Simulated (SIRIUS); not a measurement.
Input of a SIRIUS 7.12.0 run:

The input sirius.json:

```json
{
  "control": {
    "processing_unit": "cpu",
    "std_evp_solver_name": "lapack",
    "gen_evp_solver_name": "lapack",
    "verbosity": 2,
    "print_forces": true,
    "ortho_rf": true,
    "use_second_variation": true,
    "rmt_max": 3.0,
    "num_bands_to_print": 24,
    "save_wf": true
  },
  "parameters": {
    "electronic_structure_method": "full_potential_lapwlo",
    "xc_functionals": ["XC_GGA_X_PBE_SOL", "XC_GGA_C_PBE_SOL"],
    "core_relativity": "dirac",
    "valence_relativity": "iora",
    "num_fv_states": 31,
    "smearing": "fermi_dirac",
    "smearing_width": 0.0018374661,
    "pw_cutoff": 20,
    "gk_cutoff": 3.41,
    "lmax_apw": 10,
    "lmax_rho": 8,
    "lmax_pot": 8,
    "num_mag_dims": 0,
    "auto_rmt": 0,
    "ngridk": [8, 8, 8],
    "shiftk": [0, 0, 0],
    "num_dft_iter": 80,
    "energy_tol": 1e-07,
    "density_tol": 1e-05,
    "use_symmetry": true
  },
  "settings": {"tol_ne": 1e-10},
  "iterative_solver": {"type": "exact"},
  "mixer": {"type": "anderson", "beta": 0.5, "max_history": 8},
  "unit_cell": {
    "lattice_vectors": [
      [3.6377227899, 2.100240232, 10.9982060453],
      [-3.6377227899, 2.100240232, 10.9982060453],
      [0.0, -4.200480464, 10.9982060453]
    ],
    "atom_types": ["Cd", "Cl"],
    "atom_files": {"Cd": "Cd.json", "Cl": "Cl.json"},
    "atoms": {"Cd": [[0.0, 0.0, 0.0]], "Cl": [[0.75, 0.75, 0.75], [0.25, 0.25, 0.25]]}
  }
}
```

Contents of Cd.json:

```json
{
  "name": "cadmium",
  "symbol": "Cd",
  "number": 48,
  "mass": 112.411,
  "rmin": 1e-06,
  "rmt": 2.54,
  "nrmt": 800,
  "rinf": 14.45,
  "core": "1s2s2p3s3p3d",
  "valence": [
    {"basis": [{"enu": -0.19, "dme": 0, "n": 0, "auto": 0}, {"enu": -0.19, "dme": 1, "n": 0, "auto": 0}]},
    {"l": 0, "n": 1, "basis": [{"enu": -0.09, "dme": 0, "n": 0, "auto": 0}]},
    {"l": 1, "n": 2, "basis": [{"enu": -0.09, "dme": 0, "n": 0, "auto": 0}]},
    {"l": 2, "n": 3, "basis": [{"enu": -0.1502, "dme": 0, "n": 0, "auto": 0}]},
    {"l": 3, "n": 4, "basis": [{"enu": -0.09, "dme": 0, "n": 0, "auto": 0}]}
  ],
  "lo": [
    {"l": 0, "basis": [{"enu": -0.09, "dme": 0, "n": 0, "auto": 0}, {"enu": -0.09, "dme": 1, "n": 0, "auto": 0}]},
    {
      "l": 0,
      "basis": [{"enu": -3.7489, "dme": 0, "n": 4, "auto": 1}, {"enu": -3.7489, "dme": 1, "n": 4, "auto": 1}]
    },
    {
      "l": 0,
      "basis": [{"enu": -3.7489, "dme": 1, "n": 4, "auto": 1}, {"enu": -0.09, "dme": 0, "n": 0, "auto": 0}]
    },
    {"l": 0, "basis": [{"enu": -0.09, "dme": 0, "n": 0, "auto": 0}, {"enu": 2.39, "dme": 0, "n": 0, "auto": 0}]},
    {"l": 1, "basis": [{"enu": -0.09, "dme": 0, "n": 0, "auto": 0}, {"enu": -0.09, "dme": 1, "n": 0, "auto": 0}]},
    {
      "l": 1,
      "basis": [{"enu": -2.3296, "dme": 0, "n": 4, "auto": 1}, {"enu": -2.3296, "dme": 1, "n": 4, "auto": 1}]
    },
    {
      "l": 1,
      "basis": [{"enu": -2.3296, "dme": 1, "n": 4, "auto": 1}, {"enu": -0.09, "dme": 0, "n": 0, "auto": 0}]
    },
    {"l": 1, "basis": [{"enu": -0.09, "dme": 0, "n": 0, "auto": 0}, {"enu": 2.762, "dme": 0, "n": 0, "auto": 0}]},
    {
      "l": 2,
      "basis": [{"enu": -0.1502, "dme": 0, "n": 0, "auto": 0}, {"enu": -0.1502, "dme": 1, "n": 0, "auto": 0}]
    },
    {
      "l": 2,
      "basis": [{"enu": -0.1502, "dme": 1, "n": 0, "auto": 0}, {"enu": -0.1502, "dme": 2, "n": 0, "auto": 0}]
    },
    {
      "l": 2,
      "basis": [{"enu": -0.1502, "dme": 0, "n": 0, "auto": 0}, {"enu": 2.2678, "dme": 0, "n": 0, "auto": 0}]
    },
    {"l": 3, "basis": [{"enu": -0.09, "dme": 0, "n": 0, "auto": 0}, {"enu": -0.09, "dme": 1, "n": 0, "auto": 0}]},
    {"l": 3, "basis": [{"enu": -0.09, "dme": 0, "n": 0, "auto": 0}, {"enu": 2.607, "dme": 0, "n": 0, "auto": 0}]}
  ],
  "free_atom": [... radial grid and density of the free atom, the start of the SCF ...]
}
```

Cl.json

```json
{
  "name": "chlorine",
  "symbol": "Cl",
  "number": 17,
  "mass": 35.453,
  "rmin": 1e-06,
  "rmt": 2.29,
  "nrmt": 800,
  "rinf": 12.23,
  "core": "1s2s",
  "valence": [
    {"basis": [{"enu": -0.19, "dme": 0, "n": 0, "auto": 0}, {"enu": -0.19, "dme": 1, "n": 0, "auto": 0}]},
    {"l": 0, "n": 1, "basis": [{"enu": -0.2599, "dme": 0, "n": 0, "auto": 0}]},
    {"l": 1, "n": 2, "basis": [{"enu": -0.09, "dme": 0, "n": 0, "auto": 0}]},
    {"l": 2, "n": 3, "basis": [{"enu": -0.09, "dme": 0, "n": 0, "auto": 0}]},
    {"l": 3, "n": 4, "basis": [{"enu": -0.09, "dme": 0, "n": 0, "auto": 0}]}
  ],
  "lo": [
    {
      "l": 0,
      "basis": [{"enu": -0.2599, "dme": 0, "n": 0, "auto": 0}, {"enu": -0.2599, "dme": 1, "n": 0, "auto": 0}]
    },
    {
      "l": 0,
      "basis": [{"enu": -0.2599, "dme": 1, "n": 0, "auto": 0}, {"enu": -0.2599, "dme": 2, "n": 0, "auto": 0}]
    },
    {
      "l": 0,
      "basis": [{"enu": -0.2599, "dme": 0, "n": 0, "auto": 0}, {"enu": 2.0284, "dme": 0, "n": 0, "auto": 0}]
    },
    {"l": 1, "basis": [{"enu": -0.09, "dme": 0, "n": 0, "auto": 0}, {"enu": -0.09, "dme": 1, "n": 0, "auto": 0}]},
    {"l": 1, "basis": [{"enu": -0.09, "dme": 1, "n": 0, "auto": 0}, {"enu": -0.09, "dme": 2, "n": 0, "auto": 0}]},
    {
      "l": 1,
      "basis": [{"enu": -6.809, "dme": 0, "n": 2, "auto": 1}, {"enu": -6.809, "dme": 1, "n": 2, "auto": 1}]
    },
    {
      "l": 1,
      "basis": [{"enu": -0.09, "dme": 0, "n": 0, "auto": 0}, {"enu": 2.5415, "dme": 0, "n": 0, "auto": 0}]
    },
    {"l": 2, "basis": [{"enu": -0.09, "dme": 0, "n": 0, "auto": 0}, {"enu": -0.09, "dme": 1, "n": 0, "auto": 0}]},
    {"l": 2, "basis": [{"enu": -0.09, "dme": 1, "n": 0, "auto": 0}, {"enu": -0.09, "dme": 2, "n": 0, "auto": 0}]},
    {
      "l": 2,
      "basis": [{"enu": -0.09, "dme": 0, "n": 0, "auto": 0}, {"enu": 2.8848, "dme": 0, "n": 0, "auto": 0}]
    },
    {"l": 3, "basis": [{"enu": -0.09, "dme": 0, "n": 0, "auto": 0}, {"enu": -0.09, "dme": 1, "n": 0, "auto": 0}]}
  ],
  "free_atom": [... radial grid and density of the free atom, the start of the SCF ...]
}
```

The input sirius_start.json:

```json
{
  "control": {
    "processing_unit": "cpu",
    "std_evp_solver_name": "lapack",
    "gen_evp_solver_name": "lapack",
    "verbosity": 1,
    "print_forces": false,
    "ortho_rf": true,
    "use_second_variation": true,
    "rmt_max": 3.0,
    "num_bands_to_print": 24,
    "save_wf": false
  },
  "parameters": {
    "electronic_structure_method": "full_potential_lapwlo",
    "xc_functionals": ["XC_LDA_X", "XC_LDA_C_PW"],
    "core_relativity": "dirac",
    "valence_relativity": "iora",
    "num_fv_states": 31,
    "smearing": "fermi_dirac",
    "smearing_width": 0.0055123983,
    "pw_cutoff": 20,
    "gk_cutoff": 2.72,
    "lmax_apw": 10,
    "lmax_rho": 8,
    "lmax_pot": 8,
    "num_mag_dims": 0,
    "auto_rmt": 0,
    "ngridk": [3, 3, 3],
    "shiftk": [0, 0, 0],
    "num_dft_iter": 30,
    "energy_tol": 0.01,
    "density_tol": 0.05,
    "use_symmetry": true
  },
  "settings": {"tol_ne": 1e-10},
  "iterative_solver": {"type": "exact"},
  "mixer": {"type": "anderson", "beta": 0.5, "max_history": 8},
  "unit_cell": {
    "lattice_vectors": [
      [3.6377227899, 2.100240232, 10.9982060453],
      [-3.6377227899, 2.100240232, 10.9982060453],
      [0.0, -4.200480464, 10.9982060453]
    ],
    "atom_types": ["Cd", "Cl"],
    "atom_files": {"Cd": "Cd.json", "Cl": "Cl.json"},
    "atoms": {"Cd": [[0.0, 0.0, 0.0]], "Cl": [[0.75, 0.75, 0.75], [0.25, 0.25, 0.25]]}
  }
}
```

Potentials or basis: all-electron FP-LAPW, apw+lo standard.

Command:

```sh
$ OMP_NUM_THREADS=1 sirius.scf --input=sirius_start.json --output=start.json
$ OMP_NUM_THREADS=1 sirius.scf --input=sirius.json --output=output.json --task=1
```

Q: Estimate the band gap on the k mesh.

A: 3.27 eV, indirect (least direct gap 3.48 eV).

Q: What does it give for the largest force?

A: 0.323 eV/Å.

Forces in eV/Å, atoms in the order of the input:
```
Cd   0.000  0.000  0.000
Cl   0.000  0.000 -0.323
Cl   0.000  0.000  0.323
```

Caveat: the cell's inner coordinates are idealised or old, which leaves forces on the atoms. A k mesh can miss the band edges.

Timing: the PBEsol single point behind this (3 atoms in its input) took 3 min of wall time on one thread of Intel Xeon Platinum 8259CL (Skylake/Cascade Lake). The host was shared, so the time is rough.
